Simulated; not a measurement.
The system is BaMoO3.

```
Ba Mo O
1.0
     4.04840    0.00000    0.00000
     0.00000    4.04840    0.00000
     0.00000    0.00000    4.04840
Ba Mo O
1 1 3
Direct
  0.50000 0.50000 0.50000
  0.00000 0.00000 0.00000
  0.50000 0.00000 0.00000
  0.00000 0.00000 0.50000
  0.00000 0.50000 0.00000
```

The cell comes from a database or a generator and needn't be the stable form of this composition.

```yaml
Program: an electronic-structure code
Task: single point
Functional: PBE
Potentials_or_basis: built-in PAW
Cutoff: "420 eV (not typed: the program's choice for these potentials)"
k_mesh: 7 × 7 × 7
Occupations: fermi-dirac, width 0.05 eV
Spin: no spin polarisation
```

On this cell: pressure 1.7 GPa; largest force zero by symmetry; band gap on the k mesh none (metal or under the smearing width).

The same run follows on a disturbed copy (atoms moved at random, drawn with an rms of 0.05 Å):

```xyz
5
Lattice="4.0484 0.0000 0.0000 0.0000 4.0484 0.0000 0.0000 0.0000 4.0484" Properties=species:S:1:pos:R:3 pbc="T T T"
Ba    2.0242    2.0435    2.0208
Mo    0.0062   -0.0047    0.0303
O     2.0472   -0.0118    0.0467
O     0.0430   -0.0349    1.9928
O     0.0180    2.0668    0.0418
```

What does the disturbed cell give?

The energy (extrapolated to zero smearing) moves by +13.2 meV/atom; pressure 2.4 GPa; largest force 1.031 eV/Å; band gap on the k mesh none (metal or under the smearing width).

Forces in eV/Å, atoms in the order of the input:
```
Ba   0.073 -0.124  0.155
Mo   0.338  0.331 -0.530
O   -0.119  0.196 -0.298
O   -0.230  0.354  0.941
O   -0.061 -0.757 -0.268
```

Stress tensor (GPa, compression positive):
```
 2.07 -0.05  0.02
-0.05  2.36  0.05
 0.02  0.05  2.72
```

Time and hardware: of two timed runs behind this (PBE single point; inputs of 5 atoms), the shorter needed 1.4 s of wall time and the longer 29 s, on 2 threads of Arm Neoverse V1. Launch command: `dft run input.yaml --threads 2 --pin off --max-ram 5120MiB --backend cpu --events-out ev --progress --plain --runs-dir out`. The hosts were shared, so the times are rough. The program was a development build.
